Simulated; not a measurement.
## LaTe single point

Input file of the program:

```yaml
crystal:
  lattice:
    - [0.0, 3.17929731, 3.17929731]
    - [3.17929731, 0.0, 3.17929731]
    - [3.17929731, 3.17929731, 0.0]
  atoms:
    - { symbol: La, position: [0.0, 0.0, 0.0] }
    - { symbol: Te, position: [0.5, 0.5, 0.5] }
  symmetry: { tolerance: 0.0003 }
kpoints:
  mp_grid: { grid: [9, 9, 9], shift: [0, 0, 0] }
  band_path:
    path:
      - [0.0, 0.0, 0.0]
      - [0.5, 0.0, 0.5]
      - [0.625, 0.25, 0.625]
      - [0.375, 0.375, 0.75]
      - [0.0, 0.0, 0.0]
      - [0.5, 0.5, 0.5]
      - [0.5, 0.25, 0.75]
      - [0.5, 0.0, 0.5]
    npoints: 8
magnetization:
  spin_polarized: false
scf:
  occupations: { method: fermi_dirac }
  lower_state_search: "off"
  max_iter: 200
hamiltonian:
  pseudopotentials: { kind: paw }
  xc: pbe
basis:
  ecutwfc: 420
  fft_grid_basis: typed
output:
  forces: true
  stress: true
  eigenvalues: true
  bader: true
  populations: true
  elf: true
  write_potential: true
  volumetric_format: npy
  dos:
    e_range: [-12, 8]
    de: 0.05
    projected: { site_lists: { La: [La], Te: [Te] } }
  write_density: true
checkpoint:
  read: saved_state
```

Command:

```sh
dft run input.yaml --threads 1 --pin off --max-ram 2560MiB --backend cpu --events-out ev --progress --plain --runs-dir out
```

The saved state is an earlier solution for the same cell, perhaps on another mesh. 

Parts of the output:

```
SCF iter   1: F=—  Δρ=3.41e-4  dr2=7.45e-5
SCF iter   2: F=—  Δρ=2.13e-4  dr2=3.61e-5
SCF iter   3: F=—  Δρ=4.63e-5  dr2=2.08e-6
SCF iter   4: F=—  Δρ=1.78e-5  dr2=1.72e-7
SCF iter   5: F=-13233.2146 eV  Δρ=3.77e-6  dr2=9.95e-9
Free energy (F): -13233.2146 eV
Harris-Foulkes:  -13233.2146 eV  (|F-HF|=3.38e-9)
Internal energy: -13233.1748 eV  (E = F + TS)
E sigma→0 (E₀):  -13233.1947 eV
Entropy (-TS):   -0.0398 eV (-19.883 meV/atom)
Fermi energy:    12.0207 eV
--- Per-component energies (eV) ---
  E_band       = -265.5825
  E_kinetic    = 374.8007
  E_local      = -1588.3332  (includes V_loc(G=0)·N_el)
  E_nonlocal   = -212.8220
  E_hartree    = 930.0123
  E_xc         = -264.7841
  E_vxc        = -253.3994  (∫ρ·V_xc dr)
  E_paw        = -10080.5460  (= ΣΔE_a)
  E_vpaw       = -445.8552  (= ΣTr[D̂ρ^β])
  E_aug_tail   = -0.0002  (compensation charges beyond the density's cutoff)
  E_ewald      = -2391.5024
  E_smearing   = -0.0398  (= −TS)
--- Stress (GPa, compression-positive) ---
        3.8137       0.0000       0.0000
        0.0000       3.8137       0.0000
        0.0000       0.0000       3.8137
  P = ⅓ Tr σ = 3.8137 GPa (38.137 kbar)
--- Löwdin populations: 2 sites ---
  site symbol       q [e]
     0     La     10.9928
     1     Te     15.9440
  spilling = 0.0023 (of n_electrons = 27.0000)
--- Bader charges: 2 sites ---
  site symbol  charge [e]  shift [e]
     0     La      1.3771     0.0000
     1     Te     -1.3771     0.0000
```

Origin: a database entry at a rescaled volume. Caveats: odd electron count without spin polarisation, so a magnetic state may lie lower; f levels without a U or exact exchange are poorly placed.

Time and hardware: the run behind this (2 atoms in its input) took 9.6 s (wall time) on one thread (processor not recorded). The program was a development build.
